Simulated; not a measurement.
# GdTe, space group P-6m2: a comparison of magnetic orders

With the program's Python interface.

The cells in order, each with its output:

```python
from dataclasses import dataclass

import dft as az
import numpy as np


@dataclass
class Options:
    xc: str = "LDA"
    kgrid: tuple[int, ...] = (4, 4, 2)
    beta: float = 0.2
```

```python
opts = Options()
```

```python
def count_gap(report):
    # lowest empty less highest filled band, counting bands; zero where they overlap
    return max(report.get("gap_by_band_count_ev") or 0.0, 0.0)

CELL = [
    (4.14154814, 0.0, 0.0),
    (-2.07077407, 3.5866859, 0.0),
    (0.0, 0.0, 8.21048778),
]
ATOMS = [
    ("Gd", (0.0, 0.0, 0.25)),
    ("Te", (2 / 3, 1 / 3, 0.0)),
    ("Gd", (0.0, 0.0, 0.75)),
    ("Te", (2 / 3, 1 / 3, 0.5)),
]


def magnet(moments):
    crystal = az.Crystal(lattice=az.Lattice.of(CELL))
    for (symbol, position), moment in zip(ATOMS, moments):
        crystal = crystal.atom(symbol, position, moment=moment or None)
    return crystal
```

```python
# starting moments in muB, one an atom
orders = {
    "FM": [5.6, 0, 5.6, 0],
    "AFM": [5.6, 0, -5.6, 0],
}
```

```python
rows = []
for label, moments in orders.items():
    calc = (
        magnet(moments).calculation()
        .functional(opts.xc)
        .pseudopotentials("paw")
        .basis(28 * az.Ry, density_ratio=6)
        .kpoints(*opts.kgrid, center="monkhorst-pack")
        .occupations(az.OccupationsMethod.METHFESSEL_PAXTON)
        .mixing("broyden", ndim=4, beta=opts.beta)
        .scf(algorithm="density_mixing", self_checks="high")
        .spin("collinear")
        .band_table()
    )
    report = calc.run(threads=1).report
    rows.append((label, report["free_energy_ev"], report["magnetization_mub"], report["absolute_magnetization_mub"], max(abs(m) for m in report["site_moments_mub"]), count_gap(report)))
    print(label, "site moments:", [round(m, 2) for m in report["site_moments_mub"]])
```

    DeckWarning: basis.ecutwfc = 380.959407443832 eV is below the records' recommended 420 eV, and the density's cutoff is lower with it unless basis.ecutrho_ratio is high enough to keep the records' density cutoff: compare with a run at a higher cutoff
    DeckWarning: crystal.symmetry: narrowed to the stabiliser of the k-point mesh — unitary ops 24 → 8; excluded 16 operations that carry a point of the 4×4×2 mesh (shift [0.5, 0.5, 0.5]) off the mesh [...]
    DeckWarning: where an SCF of this run starts from atoms to list the orders of its open shells, Gd (sites 0, 2, from 0) starts with 6.64 μB on its 4f shell, in the place of the 5.60 μB that the deck [...]
    FM site moments: [7.17, -0.01, 7.17, -0.01]
    DeckWarning: crystal.symmetry: narrowed to the stabiliser of the k-point mesh — unitary ops 12 → 4; excluded 8 operations that carry a point of the 4×4×2 mesh (shift [0.5, 0.5, 0.5]) off the mesh [...]
    DeckWarning: where an SCF of this run starts from atoms to list the orders of its open shells, Gd (site 0, from 0) starts with 6.64 μB on its 4f shell, in the place of the 5.60 μB that the deck gives [...]
    DeckWarning: where an SCF of this run starts from atoms to list the orders of its open shells, Gd (site 2, from 0) starts with -6.64 μB on its 4f shell, in the place of the -5.60 μB that the deck [...]
    AFM site moments: [7.07, 0.0, -7.07, -0.0]

```python
# the same cell with no spin polarisation
plain = (
    magnet([0] * len(ATOMS)).calculation()
    .functional(opts.xc)
    .pseudopotentials("paw")
    .basis(28 * az.Ry, density_ratio=6)
    .kpoints(*opts.kgrid, center="monkhorst-pack")
    .occupations(az.OccupationsMethod.METHFESSEL_PAXTON)
    .mixing("broyden", ndim=4, beta=opts.beta)
    .scf(algorithm="density_mixing", self_checks="high")
    .band_table()
)
report = plain.run(threads=1).report
rows.append(("NM", report["free_energy_ev"], 0.0, 0.0, 0.0, count_gap(report)))
```

```python
lowest = min(row[1] for row in rows)
rows = [(row[0], 1000 * (row[1] - lowest) / 2, *row[2:]) for row in sorted(rows, key=lambda row: row[1])]
lines = [",".join(["order", "meV/magnetic atom", "net muB", "absolute muB", "largest site muB", "gap by band count eV"])] + [",".join(f"{v:.4f}" if isinstance(v, float) else str(v) for v in row) for row in rows]
print("\n".join(lines))
with open("orders.csv", "w") as handle:
    handle.write("\n".join(lines) + "\n")
print("lowest of these starts:", rows[0][0])
```

    order,meV/magnetic atom,net muB,absolute muB,largest site muB,gap by band count eV
    FM,0.0000,15.3342,15.4416,7.1734,0.0000
    AFM,20.8834,0.0000,14.9589,7.0698,0.0000
    NM,7087.5918,0.0000,0.0000,0.0000,0.0000
    lowest of these starts: FM

In order of energy: ferromagnetic (+0.0 meV an atom, largest site moment 7.17 μB), antiferro- or ferrimagnetic (+10.4 meV an atom, largest site moment 7.07 μB) and non-magnetic (+3543.8 meV an atom, largest site moment 0.00 μB). These are the states reached from the starts typed.

Reading the output:
- The settings weren't tested for convergence.
- The cutoff lies under the one recommended for these potentials.
- Open f shells: without a Hubbard U, without spin-orbit coupling; the state reached hangs on the start and needn't be the lowest.
- Without U the f states sit at the Fermi level and can close a real gap.
- For a metal this k-point mesh is coarse: on a finer one energies can move by several to tens of meV an atom and pressures by half a GPa or more, differences at one mesh by less.
- A gap by band count of zero or less means overlapping bands, a metal.
- The structure comes from a database of computed cells and needn't be a stable or known phase.
- Gaps and levels are Kohn-Sham values on a finite set of k-points, without spin-orbit coupling.
- Warnings are shown shortened and without file and line.
- Each row is the state reached from that start at the given structure, not necessarily the lowest of its order; other orders weren't tried.
- Hardware and time: 34 s on 1 thread of Arm Neoverse V2, with other jobs on the host, peak memory 0.47 GiB.
